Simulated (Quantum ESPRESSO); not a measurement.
# TiNi (Pm-3m) in Quantum ESPRESSO: notebook, part 2 of 3

Quantum ESPRESSO 7.5. The steps go on from the part before.

## (3) Phonons, LDA, collinear spin, ferromagnetic start

Contents of pw.in:

```
&CONTROL
  calculation = 'scf'
  prefix = 'pwscf'
  outdir = './tmp'
  pseudo_dir = './pseudo'
  tprnfor = .true.
  tstress = .true.
  disk_io = 'low'
/
&SYSTEM
  ibrav = 0
  nat = 2
  ntyp = 2
  ecutwfc = 45
  ecutrho = 360
  nbnd = 25
  occupations = 'smearing'
  smearing = 'gaussian'
  degauss = 0.01469973
  nspin = 2
  starting_magnetization(1) = 0.0556
  starting_magnetization(2) = 0.0833
/
&ELECTRONS
  conv_thr = 4d-10
  electron_maxstep = 120
  mixing_beta = 0.3
/
ATOMIC_SPECIES
Ni    58.6934 ni_lda_v1.4.uspp.F.UPF
Ti    47.8670 ti_lda_v1.4.uspp.F.UPF
CELL_PARAMETERS angstrom
   2.9880661300    0.0000000000    0.0000000000
   0.0000000000    2.9880661300    0.0000000000
   0.0000000000    0.0000000000    2.9880661300
ATOMIC_POSITIONS crystal
Ni     0.0000000000    0.0000000000    0.0000000000
Ti     0.5000000000    0.5000000000    0.5000000000
K_POINTS automatic
9 9 9 0 0 0
```

Contents of relax.in:

```
&CONTROL
  calculation = 'vc-relax'
  prefix = 'pwscf'
  outdir = './tmp'
  pseudo_dir = './pseudo'
  tprnfor = .true.
  tstress = .true.
  disk_io = 'low'
  nstep = 40
  forc_conv_thr = 0.0001
  etot_conv_thr = 1d-06
/
&SYSTEM
  ibrav = 0
  nat = 2
  ntyp = 2
  ecutwfc = 45
  ecutrho = 360
  nbnd = 25
  occupations = 'smearing'
  smearing = 'gaussian'
  degauss = 0.01469973
  nspin = 2
  starting_magnetization(1) = 0.0556
  starting_magnetization(2) = 0.0833
/
&ELECTRONS
  conv_thr = 4d-10
  electron_maxstep = 120
  mixing_beta = 0.3
/
&IONS
  ion_dynamics = 'bfgs'
/
&CELL
  cell_dynamics = 'bfgs'
  press = 0
  press_conv_thr = 0.2
/
ATOMIC_SPECIES
Ni    58.6934 ni_lda_v1.4.uspp.F.UPF
Ti    47.8670 ti_lda_v1.4.uspp.F.UPF
CELL_PARAMETERS angstrom
   2.9880661300    0.0000000000    0.0000000000
   0.0000000000    2.9880661300    0.0000000000
   0.0000000000    0.0000000000    2.9880661300
ATOMIC_POSITIONS crystal
Ni     0.0000000000    0.0000000000    0.0000000000
Ti     0.5000000000    0.5000000000    0.5000000000
K_POINTS automatic
9 9 9 0 0 0
```

Contents of scf2.in:

```
&CONTROL
  calculation = 'scf'
  prefix = 'pwscf'
  outdir = './tmp'
  pseudo_dir = './pseudo'
  tprnfor = .true.
  tstress = .true.
  disk_io = 'low'
/
&SYSTEM
  ibrav = 0
  nat = 2
  ntyp = 2
  ecutwfc = 45
  ecutrho = 360
  nbnd = 25
  occupations = 'smearing'
  smearing = 'gaussian'
  degauss = 0.01469973
  nspin = 2
  starting_magnetization(1) = 0.0556
  starting_magnetization(2) = 0.0833
/
&ELECTRONS
  conv_thr = 1d-13
  electron_maxstep = 120
  mixing_beta = 0.3
  startingpot = 'file'
  startingwfc = 'file'
/
ATOMIC_SPECIES
Ni    58.6934 ni_lda_v1.4.uspp.F.UPF
Ti    47.8670 ti_lda_v1.4.uspp.F.UPF
CELL_PARAMETERS angstrom
   2.9387018660    0.0000000000    0.0000000000
   0.0000000000    2.9387018660    0.0000000000
   0.0000000000    0.0000000000    2.9387018660
ATOMIC_POSITIONS crystal
Ni     0.0000000000    0.0000000000    0.0000000000
Ti     0.5000000000    0.5000000000    0.5000000000
K_POINTS automatic
9 9 9 0 0 0
```

Contents of ph.in:

```
phonons of TiNi
&INPUTPH
  prefix = 'pwscf'
  outdir = './tmp'
  tr2_ph = 1d-16
  fildyn = 'dyn'
  niter_ph = 60
  alpha_mix(1) = 0.4
/
0.0000000000 0.0000000000 0.0000000000
```

Contents of dynmat.in:

```
&INPUT
  fildyn = 'dyn'
  asr = 'crystal'
  filout = 'dynmat.disp'
  fileig = 'dynmat.eig'
/
```

Potentials or basis: GBRV 1.5 LDA.

On the command line:

```console
$ OMP_NUM_THREADS=1 pw.x -in pw.in > pw.out
$ OMP_NUM_THREADS=1 pw.x -in relax.in > relax.out
$ OMP_NUM_THREADS=1 pw.x -in scf2.in > scf2.out
$ OMP_NUM_THREADS=1 ph.x -in ph.in > ph.out
$ OMP_NUM_THREADS=1 dynmat.x -in dynmat.in > dynmat.out
```

pw.out:

```text
This program is part of the open-source Quantum ESPRESSO suite
     for quantum simulation of materials; please cite
[... 9 lines left out ...]
     --------------------
     sticks:   dense  smooth     PW     G-vecs:    dense   smooth      PW
     Sum         917     457    145                20719     7249    1357

     Using Slab Decomposition

     bravais-lattice index     =            0
     lattice parameter (alat)  =       5.6466  a.u.
     unit-cell volume          =     180.0393 (a.u.)^3
     number of atoms/cell      =            2
     number of atomic types    =            2
     number of electrons       =        30.00
     number of Kohn-Sham states=           25
     kinetic-energy cutoff     =      45.0000  Ry
     charge density cutoff     =     360.0000  Ry
     scf convergence threshold =      4.0E-10
     mixing beta               =       0.3000
     number of iterations used =            8  plain     mixing
     Exchange-correlation=  SLA  PZ   NOGX NOGC
                           (   1   1   0   0   0   0   0)

     celldm(1)=   5.646627  celldm(2)=   0.000000  celldm(3)=   0.000000
     celldm(4)=   0.000000  celldm(5)=   0.000000  celldm(6)=   0.000000

     crystal axes: (cart. coord. in units of alat)
               a(1) = (   1.000000   0.000000   0.000000 )
               a(2) = (   0.000000   1.000000   0.000000 )
               a(3) = (   0.000000   0.000000   1.000000 )

     reciprocal axes: (cart. coord. in units 2 pi/alat)
               b(1) = (  1.000000  0.000000  0.000000 )
               b(2) = (  0.000000  1.000000  0.000000 )
               b(3) = (  0.000000  0.000000  1.000000 )

     PseudoPot. # 1 for Ni read from file:
     ni_lda_v1.4.uspp.F.UPF
     Pseudo is Ultrasoft + core correction, Zval = 18.0
     Generated by new atomic code, or converted to UPF format
     Using radial grid of  865 points,  6 beta functions with:
                l(1) =   0
                l(2) =   0
                l(3) =   1
                l(4) =   1
                l(5) =   2
                l(6) =   2
     Q(r) pseudized with 10 coefficients,  rinner =    0.980   0.980   0.980
                                                       0.980   0.980

     PseudoPot. # 2 for Ti read from file:
     ti_lda_v1.4.uspp.F.UPF
     Pseudo is Ultrasoft + core correction, Zval = 12.0
     Generated by new atomic code, or converted to UPF format
     Using radial grid of  851 points,  6 beta functions with:
                l(1) =   0
                l(2) =   0
                l(3) =   1
                l(4) =   1
[... 59 lines left out ...]

     Dense  grid:    20719 G-vectors     FFT dimensions: (  36,  36,  36)

     Smooth grid:     7249 G-vectors     FFT dimensions: (  25,  25,  25)

     Check: negative core charge=   -0.000015
     Generating pointlists ...
     new r_m :   0.3572 (alat units)  2.0172 (a.u.) for type    1
     new r_m :   0.3572 (alat units)  2.0172 (a.u.) for type    2

     Initial potential from superposition of free atoms

     starting charge      27.0000, renormalised to      30.0000

     negative rho (up, down):  4.193E-04 3.548E-04
     Starting wfcs are   23 randomized atomic wfcs +    2 random wfcs

     Self-consistent Calculation

     iteration #  1     ecut=    45.00 Ry     beta= 0.30
     Davidson diagonalization with overlap
     ethr =  1.00E-02,  avg # of iterations =  5.1

     negative rho (up, down):  1.427E-04 1.348E-04
[... 283 lines left out ...]
     iteration # 25     ecut=    45.00 Ry     beta= 0.30
     Davidson diagonalization with overlap
     ethr =  6.89E-12,  avg # of iterations =  1.0

     negative rho (up, down):  2.679E-04 2.678E-04

     Magnetic moment per site  (integrated on atomic sphere of radius R)
     atom   1 (R=0.357)  charge= 16.9913  magn= -0.0000
     atom   2 (R=0.357)  charge= 10.0064  magn= -0.0000

     End of self-consistent calculation

 ------ SPIN UP ------------

          k = 0.0000 0.0000 0.0000 (   925 PWs)   bands (ev):

   -86.7510 -47.5716 -47.5716 -47.5716 -40.5212 -16.9322 -16.9322 -16.9322
     8.1851  12.0887  12.0887  13.9933  13.9933  13.9933  16.4562  16.4562
    18.6283  18.6283  18.6283  24.6567  24.6567  24.6567  31.2598  31.2598
    34.4517
[... 234 lines left out ...]
   -86.7487 -47.5831 -47.5830 -47.5830 -40.4297 -17.1555 -17.1552 -17.1552
    13.0641  13.1635  13.1635  13.7805  13.8108  13.8108  14.8808  14.8808
    18.9790  18.9790  22.2381  22.8191  23.8815  23.8815  26.1484  26.1484
    26.7671

 ------ SPIN DOWN ----------

          k = 0.0000 0.0000 0.0000 (   925 PWs)   bands (ev):

   -86.7511 -47.5717 -47.5717 -47.5717 -40.5212 -16.9322 -16.9322 -16.9322
     8.1850  12.0887  12.0887  13.9933  13.9933  13.9933  16.4561  16.4561
    18.6283  18.6283  18.6283  24.6566  24.6566  24.6566  31.2597  31.2597
    34.4516
[... 234 lines left out ...]
   -86.7487 -47.5831 -47.5830 -47.5830 -40.4297 -17.1556 -17.1552 -17.1552
    13.0641  13.1635  13.1635  13.7805  13.8107  13.8107  14.8808  14.8808
    18.9789  18.9789  22.2381  22.8191  23.8815  23.8815  26.1484  26.1484
    26.7671

     the Fermi energy is    16.0213 ev

!    total energy              =    -462.49389525 Ry
     estimated scf accuracy    <          1.3E-11 Ry
     smearing contrib. (-TS)   =      -0.00475798 Ry
     internal energy E=F+TS    =    -462.48913727 Ry

     The total energy is F=E-TS. E is the sum of the following terms:
     one-electron contribution =    -256.45900759 Ry
     hartree contribution      =     143.39570771 Ry
     xc contribution           =     -52.91401365 Ry
     ewald contribution        =    -296.51182374 Ry

     total magnetization       =    -0.00 Bohr mag/cell
     absolute magnetization    =     0.00 Bohr mag/cell

     convergence has been achieved in  25 iterations

     negative rho (up, down):  2.679E-04 2.678E-04

     Forces acting on atoms (cartesian axes, Ry/au):

     atom    1 type  1   force =     0.00000000    0.00000000    0.00000000
     atom    2 type  2   force =     0.00000000    0.00000000    0.00000000

     Total force =     0.000000     Total SCF correction =     0.000000

     Computing stress (Cartesian axis) and pressure

     negative rho (up, down):  2.679E-04 2.678E-04
          total   stress  (Ry/bohr**3)                   (kbar)     P=      -86.27
  -0.00058648   0.00000000   0.00000000          -86.27        0.00        0.00
   0.00000000  -0.00058648   0.00000000            0.00      -86.27        0.00
   0.00000000   0.00000000  -0.00058648            0.00        0.00      -86.27

=------------------------------------------------------------------------------=
   JOB DONE.
=------------------------------------------------------------------------------=
```

Wall time 9.9 min (1 thread of Arm Neoverse V1, shared host); peak memory 0.13 GiB.

Results:

```
Free energy                                           : -6292.5856 eV
Relaxed volume                                        : 12.69 Å³/atom
Relaxed cell                                          : a = 2.939 Å, b = 2.939 Å, c = 2.939 Å, α = 90.00°, β = 90.00°, γ = 90.00°
Space group after relaxing (to 0.05 Å)                : Pm-3m (No. 221)
Pressure after relaxing                               : -0.1 GPa
Band gap on the k mesh                                : none (metal or under the smearing width)
Net moment                                            : 0.00 μB per cell
Absolute moment                                       : 0.00 μB per cell
Valence electrons inside the program's atomic spheres : Ni 16.99; Ti 10.01
Highest phonon frequency at Γ                         : 214 cm⁻¹
```

Step by step:
| step | energy change (eV) | largest force (eV/Å) | pressure (GPa) | volume (Å³) |
| --- | --- | --- | --- | --- |
| 1 | 0.0000 | 0.0000 | -8.63 | 26.68 |
| 2 | -0.0357 | 0.0000 | -1.09 | 25.52 |
| 3 | -0.0362 | 0.0000 | 0.12 | 25.36 |
| 4 | -0.0362 | 0.0000 | 0.00 | 25.38 |
| 5 | -0.0362 | 0.0000 | 0.00 | 25.38 |

Final structure:
```
Ni Ti
1.0
     2.93870    0.00000    0.00000
     0.00000    2.93870    0.00000
     0.00000    0.00000    2.93870
Ni Ti
1 1
Direct
  0.00000 0.00000 0.00000
  0.50000 0.50000 0.50000
```

Phonon frequencies in cm⁻¹ (negative: imaginary):
| q point | frequencies |
| --- | --- |
| (0.000, 0.000, 0.000) | -15 -15 -15 214 214 214 |

Optical modes at Γ, degenerate ones joined:
| cm⁻¹ | components | symmetry | active in |
| --- | --- | --- | --- |
| 214 | 3 | T1u | IR |

Caveat: the mesh is thin for the phonons of a metal.

[end of part 2 of 3]
